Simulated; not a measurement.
Runs of the program on LiBr. Symmetry: Fm-3m, No. 225, cubic system. The conventional cell has a = 5.501 Å, b = 5.501 Å, c = 5.501 Å, α = 90.00°, β = 90.00°, γ = 90.00°. Br (site symmetry m-3m) has 6 Li at 2.75 Å as nearest neighbours. Li (site symmetry m-3m) is surrounded by 6 Br at 2.75 Å.

```tsv
task	potentials or basis	spin	cell	k mesh	cutoff (eV)	gap on the mesh (eV)	pressure (GPa)
relaxation of cell and atoms	all-electron LAPW, scalar-relativistic	off	relaxed to 30 GPa	8 × 8 × 8	-	5.58	30.0
relaxation of cell and atoms	all-electron LAPW, scalar-relativistic	off	relaxed	8 × 8 × 8	-	(b)	0.0
relaxation of cell and atoms	all-electron LAPW, scalar-relativistic	off	relaxed to 20 GPa	8 × 8 × 8	-	(a)	20.0
band structure	all-electron LAPW, relativistic spinors	SOC, no magnetisation	as given	6 × 6 × 6	142	4.59	-1.3
relaxation of cell and atoms	all-electron LAPW, scalar-relativistic	off	relaxed to 10 GPa	8 × 8 × 8	-	5.55	10.0
```

Alike in all rows: level PBEsol; smearing fermi-dirac 0.05 eV; basis error allowed 0.001 eV/atom.

Question: Estimate the missing entries.

Answer: (a) 5.57; (b) 4.98.

A k mesh can miss the band edges, and rows without SOC leave out spin-orbit coupling on Br.

Wall times with 2 atoms in the input: PBEsol cell relaxation (4 runs), 5.1 to 9.7 s each on one thread of AMD EPYC 7R13 (Zen 3); PBEsol band structure with spin-orbit coupling, 26 s on one thread of Intel Xeon Platinum 8259CL (Skylake/Cascade Lake). The times give a sense of scale, and aren't a controlled comparison. The hosts were shared, so the times are rough. The program was a development build.
